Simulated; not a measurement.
SnSb under changes of volume

One of the cells (41.394 Å³/atom); the others are scaled copies at fixed shape and fractional positions:

```
Sb Sn
1.0
     0.00000    3.45923    3.45923
     3.45923    0.00000    3.45923
     3.45923    3.45923    0.00000
Sb Sn
1 1
Cartesian
  1.7296 1.7296 1.7296
  0.0000 0.0000 0.0000
```

Measurements of this composition are mostly on another form, of space group No. 166.

| Property | Result |
| --- | --- |
| Program | unnamed code |
| Functional | PBE |
| Potentials or basis | built-in PAW |
| Cutoff | 420 eV (not typed: the program's choice for these potentials) |
| k mesh | 7 × 7 × 7 |
| Occupations | fermi-dirac, width 0.05 eV |
| Spin | no spin polarisation |

```tsv
volume (Å³/atom)	energy over the lowest point (meV/atom)	pressure (GPa)
38.910	9.77	1.7
39.738	2.98	0.9
40.566	0.00	0.3
41.394	0.40	-0.4
42.222	?	?
43.050	9.97	-1.4
43.878	18.50	-1.8
```

Q: What does the run at 42.222 Å³/atom give?

A: Energy over the lowest point 3.83 meV/atom; pressure -0.9 GPa.

Worked out: A Birch-Murnaghan fit of order 3 (a polynomial in V^(-2/3)) to the other rows has its minimum at 40.87 Å³/atom with B0 = V·E''(V) = 31 GPa and B' = 4.7. It gives 3.84 meV/atom at 42.222 Å³/atom, against the run's 3.83, and -dE/dV = -0.9 GPa, against -0.9.

Energies are extrapolated to zero smearing.

Timing: 7 timed runs behind this (PBE single point; inputs of 2 atoms) took 1.5 to 2.2 s of wall time each (median 2.1 s), on 2 threads of Intel Xeon 6975P-C (Granite Rapids). Launch command: `dft run input.yaml --threads 2 --pin off --max-ram 5120MiB --backend cpu --events-out ev --progress --plain --runs-dir out`. The hosts were shared, so the times are rough. The program was a development build.
